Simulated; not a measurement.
## TiHg: strain and displacement

```
Ti Hg
1.0
     3.00900    0.00000    0.00000
     0.00000    3.00900    0.00000
     0.00000    0.00000    4.04100
Ti Hg
1 1
Direct
  0.50000 0.50000 0.50000
  0.00000 0.00000 0.00000
```

Atom numbers follow the list: Ti1, Hg2.

The geometry is COD entry 1522697, unchecked; take it as a test cell.

No spin–orbit coupling, which matters for the heavy atoms here.

Level of theory: DFT, LDA, all-electron PAW with datasets made for the crystal, scalar-relativistic.

Sampling and basis: a Γ-centred 14×14×10 k mesh, Fermi–Dirac smearing of 0.08 eV, cutoff 260 eV (chosen by the program for this cell), no spin polarisation.

The unchanged cell is at -6.65 GPa.

In a metal, stresses and small energies carry noise from the k mesh.

x, y and z are the Cartesian axes of the cell as listed; fractional coordinates follow a strain, and an engineering shear is twice the off-diagonal strain component.

Problem. With this change (equal xy, yz and zx engineering shear strains of -2 %), what becomes of the energy and stress?

Solution. Energy change +4 meV/atom; stress change (xx, yy, zz, yz, xz, xy) 0.13, 0.13, 0.19, 1.57, 1.57, 0.76 GPa, compression positive.

With equal xy, yz and zx engineering shear strains of -1 %: energy change +1 meV/atom; stress change (xx, yy, zz, yz, xz, xy) 0.03, 0.03, 0.05, 0.76, 0.76, 0.36 GPa, compression positive.

Problem. With this change (equal xy, yz and zx engineering shear strains of +1 %), what becomes of the energy and stress?

Solution. Energy change under 1 meV/atom; stress change (xx, yy, zz, yz, xz, xy) 0.03, 0.03, 0.05, -0.72, -0.72, -0.32 GPa, compression positive.

With equal xy, yz and zx engineering shear strains of +2 %: energy change +4 meV/atom; stress change (xx, yy, zz, yz, xz, xy) 0.12, 0.12, 0.18, -1.40, -1.40, -0.59 GPa, compression positive.

Time and hardware: 5 timed runs behind this (inputs of 2 atoms) took 23 to 71 s of wall time each (median 70 s), on one thread of Arm Neoverse V1 or Intel Xeon 6975P-C (Granite Rapids). Launch command: `dft run input.yaml --threads 1 --pin off --max-ram 3072MiB --backend cpu --events-out ev --progress --plain --runs-dir out`. The hosts were shared with other jobs. The program was a development build.
